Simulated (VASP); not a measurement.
# WS2 (R3m) in VASP: further runs, part 2 of 2

VASP 6.6.1.

## Step 3: Relaxation of cell and atoms, PBEsol+D4

This run uses another cell than the first one, of 16.89 Å³/atom, 0.952 times its volume.

File INCAR:

```
ALGO     = Normal         # electronic algorithm
EDIFF    = 1E-7           # SCF threshold, eV
EDIFFG   = -0.002         # ionic threshold
ENCUT    = 520            # plane-wave cutoff, eV
GGA      = PS             # functional
IBRION   = 2              # ionic algorithm
ISIF     = 3              # what is computed and relaxed
ISMEAR   = 0              # smearing method
IVDW     = 13             # dispersion correction
LASPH    = T              # aspherical terms in the spheres
LCHARG   = F              # write CHGCAR
LREAL    = F              # projectors in reciprocal space
LWAVE    = F              # write WAVECAR
NELM     = 60             # most SCF steps
NSW      = 80             # ionic steps
PREC     = Accurate       # precision mode
SIGMA    = 0.02           # smearing width, eV
```

File KPOINTS:

```
k-points
0
Gamma
  12 12 12
```

File POSCAR:

```
WS2                                     
1.0
    1.5657944626      0.9040118592      5.9659111600
   -1.5657944626      0.9040118592      5.9659111600
   -0.0000000000     -1.8080237089      5.9659111601
  W               S             
     1     2
Direct
     0.0006503133949520    0.0006503133949520    0.0006503133950326
     0.2463503173555938    0.2463503173555938    0.2463503173556013
     0.4216993692494483    0.4216993692494483    0.4216993692493602
```

Potentials or basis: VASP PAW PBE potentials, release 64 (W_sv, S).

Command:

```console
$ cat potpaw_PBE.64/W_sv/POTCAR potpaw_PBE.64/S/POTCAR > POTCAR
$ mpirun -np 1 vasp_std > vasp.out
```

OUTCAR:

```text
EDIFF = 1E-7
   EDIFFG = -0.002
   ENCUT = 520
   GGA = PS
   IBRION = 2
   ISIF = 3
   ISMEAR = 0
   IVDW = 13
   LASPH = T
   LREAL = F
   NELM = 60
   NSW = 80
   PREC = Accurate

 ion  position               nearest neighbor table
   1  0.001  0.001  0.001-   2 2.39   2 2.39   2 2.39   3 2.39   3 2.39   3 2.39
   2  0.246  0.246  0.246-   1 2.39   1 2.39   1 2.39
   3  0.422  0.422  0.422-   1 2.39   1 2.39   1 2.39

  LATTYP: Found a trigonal (rhomboedric) cell.
 ALAT       =     6.2338628241
 COS(alpha) =     0.8738215989

  Lattice vectors:

 A1 = (   1.5657944626,   0.9040118592,   5.9659111600)
 A2 = (  -1.5657944626,   0.9040118592,   5.9659111600)
 A3 = (   0.0000000000,  -1.8080237089,   5.9659111601)

Analysis of symmetry for initial positions (statically):
=====================================================================
 Subroutine PRICEL returns:
 Original cell was already a primitive cell.

 Routine SETGRP: Setting up the symmetry group for a
 trigonal (rhombohedral) supercell.

 Subroutine GETGRP returns: Found  6 space group operations
 (whereof  6 operations were pure point group operations)
[... 172 lines left out ...]
 fundamental gap:      0.8307634822
 Fermi energy:         8.3849820659

 k-point     1 :       0.0000    0.0000    0.0000
  band No.  band energies     occupation
      1     -66.5198      2.00000
      2     -30.8147      2.00000
      3     -30.6009      2.00000
      4     -30.6009      2.00000
      5      -7.8083      2.00000
      6      -5.6218      2.00000
[... 457 lines left out ...]
      4     -30.7354      2.00000
      5      -5.2031      2.00000
      6      -4.9639      2.00000
[... 9 lines left out ...]
     16      11.0338      0.00000
     17      12.3808      0.00000

 [... further k-points ...]

------------------------ aborting loop because EDIFF is reached ----------------------------------------

  DFT-D4 for vdW energy calculation

  Edisp (eV):   -0.80649

  FORCE on cell =-STRESS in cart. coord.  units (eV):
  Direction    XX          YY          ZZ          XY          YZ          ZX
  --------------------------------------------------------------------------------------
  -------------------------------------------------------------------------------------
  Total      -0.00237    -0.00237    -0.00402     0.00000    -0.00000     0.00000
  in kB      -0.07498    -0.07498    -0.12719     0.00000    -0.00000     0.00000
  external pressure =       -0.09 kB  Pullay stress =        0.00 kB

 VOLUME and BASIS-vectors are now :
 -----------------------------------------------------------------------------
  energy-cutoff  :      520.00
  volume of cell :       50.67
      direct lattice vectors                 reciprocal lattice vectors
     1.565794463  0.904011859  5.965911160     0.319326714  0.184363364  0.055872996
    -1.565794463  0.904011859  5.965911160    -0.319326714  0.184363364  0.055872996
     0.000000000 -1.808023709  5.965911160     0.000000000 -0.368726728  0.055872997

 POSITION                                       TOTAL-FORCE (eV/Angst)
 -----------------------------------------------------------------------------------
      0.00000      0.00000      0.01164         0.000000     -0.000000     -0.000052
      0.00000      0.00000      4.40911         0.000000      0.000000      0.000008
      0.00000      0.00000      7.54746         0.000000      0.000000      0.000045
 -----------------------------------------------------------------------------------
    total drift:                               -0.000000      0.000000     -0.000007

  FREE ENERGIE OF THE ION-ELECTRON SYSTEM (eV)
  ---------------------------------------------------
  free  energy   TOTEN  =       -26.0540219787 eV

  energy  without entropy=      -26.0540219787  energy(sigma->0) =      -26.05402198

 reached required accuracy - stopping structural energy minimisation
```

OSZICAR:

```text
N       E                     dE             d eps       ncg     rms          rms(c)
DAV:   1     0.193826821376E+03    0.19383E+03   -0.13419E+04  6426   0.153E+03
DAV:   2    -0.173088615481E+02   -0.21114E+03   -0.20738E+03  7963   0.381E+02
DAV:   3    -0.263706508332E+02   -0.90618E+01   -0.90013E+01  8200   0.735E+01
DAV:   4    -0.264979633493E+02   -0.12731E+00   -0.12714E+00  8278   0.922E+00
DAV:   5    -0.264997760936E+02   -0.18127E-02   -0.18126E-02  8280   0.117E+00    0.286E+01
DAV:   6    -0.254348110213E+02    0.10650E+01   -0.60451E+00  7494   0.185E+01    0.120E+01
DAV:   7    -0.253019879782E+02    0.13282E+00   -0.16627E+00  7247   0.738E+00    0.533E+00
DAV:   8    -0.252493290879E+02    0.52659E-01   -0.29072E-01  7479   0.399E+00    0.134E+00
DAV:   9    -0.252481263340E+02    0.12028E-02   -0.13480E-02  8478   0.854E-01    0.556E-01
DAV:  10    -0.252475645951E+02    0.56174E-03   -0.63862E-03  7528   0.637E-01    0.812E-02
DAV:  11    -0.252475250686E+02    0.39526E-04   -0.76235E-04  6834   0.213E-01    0.628E-02
DAV:  12    -0.252475239378E+02    0.11307E-05   -0.43251E-05  7371   0.595E-02    0.191E-02
DAV:  13    -0.252475293708E+02   -0.54330E-05   -0.58551E-06  7664   0.204E-02    0.127E-02
DAV:  14    -0.252475290877E+02    0.28308E-06   -0.20071E-06  7971   0.866E-03    0.480E-03
DAV:  15    -0.252475290593E+02    0.28441E-07   -0.37546E-07  6407   0.498E-03
   1 F= -.26054022E+02 E0= -.26054022E+02  d E =-.260540E+02
```

Wall time 3.3 min (1 thread of Intel Xeon 6975P-C (Granite Rapids), shared host); peak memory 0.42 GiB.

Results:

| Quantity | Value |
| --- | --- |
| Free energy | -26.0540 eV |
| Pressure after relaxing | 0.0 GPa |
| Band gap on the k mesh | 0.83 eV, indirect (least direct gap 2.00 eV) |
| Dispersion energy per atom | -0.269 eV |

Final structure:
```
W S
1.0
     1.56579    0.90401    5.96591
    -1.56579    0.90401    5.96591
     0.00000   -1.80802    5.96591
W S
1 2
Direct
  0.00065 0.00065 0.00065
  0.24635 0.24635 0.24635
  0.42170 0.42170 0.42170
```

Caveat: the relaxation stopped at its first step, so nothing moved; the PAW data sets were made with another functional, which shifts forces and pressure a little; spin-orbit coupling is left out, which moves the levels of the heavy elements.
